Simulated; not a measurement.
Geometry optimisation: input, command and trajectory.

```yaml
crystal:
  lattice:
    - [-2.2052543271, 2.2052543271, 3.6536053963]
    - [2.2052543271, -2.2052543271, 3.6536053963]
    - [2.2052543271, 2.2052543271, -3.6536053963]
  atoms:
    - { symbol: Cs, position: [0.0, 0.0, 0.0] }
    - { symbol: O, position: [0.4082582505, 0.4082582505, 0.0], spin: 0.34 }
    - { symbol: O, position: [0.5917417495, 0.5917417495, 0.0], spin: 0.34 }
basis:
  ecutwfc: 420
kpoints:
  mp_grid: { grid: [14, 14, 14] }
hamiltonian:
  xc: pbesol
scf:
  occupations: { method: gaussian, width: 0.1 }
output:
  forces: true
  stress: true
  eigenvalues: true
  populations: true
magnetization:
  spin_polarized: true
relax:
  adjacent_minimum: "off"
  f_tol: 0.01
  max_steps: 30
  cell: { stress_tol: 0.1, fix: [volume] }
```

```bash
dft run input.yaml --threads 1 --pin off --max-ram 2560MiB --backend cpu --events-out ev --progress --plain --runs-dir out
```

The calculation used an electronic-structure code, DFT PBEsol, scalar-relativistic, plane waves, PAW.

The volume is held at 1.06 times that of the relaxed cell.

Of 6 frames 5 are shown, positions in Å and forces in eV/Å; the SCF threshold varies from step to step. Steps run on the plane waves of an earlier cell, with a Pulay correction in the pressure. The basis is chosen afresh for the last frame, the zero of the energies, and at times for earlier ones too; energy and pressure step there, also at an unchanged geometry.

```xyz
3
Lattice="-2.2053 2.2053 3.6536 2.2053 -2.2053 3.6536 2.2053 2.2053 -3.6536" Properties=species:S:1:pos:R:3:forces:R:3 pbc="T T T" step=1 free_energy_over_end_meV_per_atom=0.95 pressure_GPa=-1.53
Cs    0.0000    0.0000    0.0000    0.0000    0.0000    0.0000
O     0.0000    0.0000    2.9832    0.0000    0.0000    0.4692
O     0.0000    0.0000    4.3240    0.0000    0.0000   -0.4692
3
Lattice="-2.2040 2.2040 3.6578 2.2040 -2.2040 3.6578 2.2040 2.2040 -3.6578" Properties=species:S:1:pos:R:3:forces:R:3 pbc="T T T" step=2 free_energy_over_end_meV_per_atom=0.20 pressure_GPa=-1.29
Cs    0.0000    0.0000    0.0000    0.0000    0.0000    0.0000
O     0.0000    0.0000    2.9907    0.0000    0.0000    0.2142
O     0.0000    0.0000    4.3250    0.0000    0.0000   -0.2142
3
Lattice="-2.2038 2.2038 3.6584 2.2038 -2.2038 3.6584 2.2038 2.2038 -3.6584" Properties=species:S:1:pos:R:3:forces:R:3 pbc="T T T" step=3 free_energy_over_end_meV_per_atom=0.02 pressure_GPa=-1.09
Cs    0.0000    0.0000    0.0000    0.0000    0.0000    0.0000
O     0.0000    0.0000    2.9939    0.0000    0.0000   -0.0066
O     0.0000    0.0000    4.3228    0.0000    0.0000    0.0066
3
Lattice="-2.2038 2.2038 3.6584 2.2038 -2.2038 3.6584 2.2038 2.2038 -3.6584" Properties=species:S:1:pos:R:3:forces:R:3 pbc="T T T" step=4 free_energy_over_end_meV_per_atom=0.04 pressure_GPa=-1.09
Cs    0.0000    0.0000    0.0000    0.0000    0.0000    0.0000
O     0.0000    0.0000    2.9939    0.0000    0.0000   -0.0064
O     0.0000    0.0000    4.3228    0.0000    0.0000    0.0064
3
Lattice="-2.2064 2.2064 3.6499 2.2064 -2.2064 3.6499 2.2064 2.2064 -3.6499" Properties=species:S:1:pos:R:3:forces:R:3 pbc="T T T" step=6 free_energy_over_end_meV_per_atom=0.00 pressure_GPa=-1.09
Cs    0.0000    0.0000    0.0000    0.0000    0.0000    0.0000
O     0.0000    0.0000    2.9855    0.0000    0.0000    0.0010
O     0.0000    0.0000    4.3144    0.0000    0.0000   -0.0010
```

It took 4.2 min on 1 thread of Arm Neoverse V1 (shared host), peak memory 0.71 GiB.

Spin-orbit coupling is left out, which matters for the bands of heavy elements.